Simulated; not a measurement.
## What moves the field gradients of Th3Sb4?

Cell of run 1: a structure deposited in the COD, taken as it stands.

Space group I-43d (No. 220); a = 9.3840 Å.

| site | Wyckoff | site symmetry | x | y | z |
| --- | --- | --- | --- | --- | --- |
| Th | 12a | -4.. | 0.3750 | 0.0000 | 0.2500 |
| Sb | 16c | .3. | 0.0830 | 0.0830 | 0.0830 |

One atom of each set is listed; the run and its k-mesh use a cell of 14 atoms with edges of 8.13, 8.13, 8.13 Å.

Relaxed positions (PBE, cell held):

Th (0.3750, 0.0000, 0.2500)
Sb (0.0799, 0.0799, 0.0799)

All runs are DFT with the program (plane waves and PAW, scalar-relativistic unless spin–orbit coupling is named, Γ-centred meshes, Fermi–Dirac smearing where given) in this cell.

Run 1: PBE, atoms as given; 420 eV, 5×5×5 k-points, smearing 0.05 eV.
Run 2: PBE, atoms relaxed; 420 eV, 5×5×5 k-points, smearing 0.05 eV.
Run 3: r2SCAN, at the relaxed atoms; 500 eV, 5×5×5 k-points, smearing 0.05 eV.
Run 4: PBE with spin–orbit coupling, at the relaxed atoms; 420 eV, 5×5×5 k-points, smearing 0.05 eV.

```
run   Th V_zz (η)   Sb V_zz (η)
  1  -2.42 (0.00)  -4.08 (0.00)
```

The results of the other runs, out of order. V_zz in 10²¹ V/m².

```csv
result,Th V_zz (η),Sb V_zz (η)
A,1.98 (0.00),-3.41 (0.00)
B,1.48 (0.00),-3.55 (0.00)
C,1.16 (0.00),-3.23 (0.00)
```

Task: Which result belongs to which run?

Result: A is run 4, B is run 2, C is run 3. Taken one at a time, the positions of the atoms (as given or relaxed) move the tensors on these sites by up to 3.90 (largest principal value of the change, on Th), spin–orbit coupling by 0.50 (Th), the functional (r2SCAN with its higher cutoff) by 0.32 (Sb).

With these PAW files V_zz is typically within 2 to 3 % of all-electron values, but misses above 10 % occur on Sb. Semilocal functionals make gaps too small and can close them, so the real compound need not be a metal. In run 3 the gap is small for the k-mesh or the smearing, and small gradients can still move by 0.1 × 10²¹ V/m² or more. In runs 1, 2, 4 there is no gap above 0.1 eV, so the gradients can move by 10 % or more with the k-mesh. In run 1 the atoms aren't at the calculated equilibrium (largest force 0.31 eV/Å).

Cost: 4 timed runs behind this (inputs of 14 atoms) took 93 s to 15 min of wall time each, on one thread of Arm Neoverse V2. Launch command: `dft run input.yaml --threads 1 --pin off --max-ram 3072MiB --backend cpu --events-out ev --progress --plain --runs-dir out`. The hosts were shared, so the times are rough. The program was a development build.
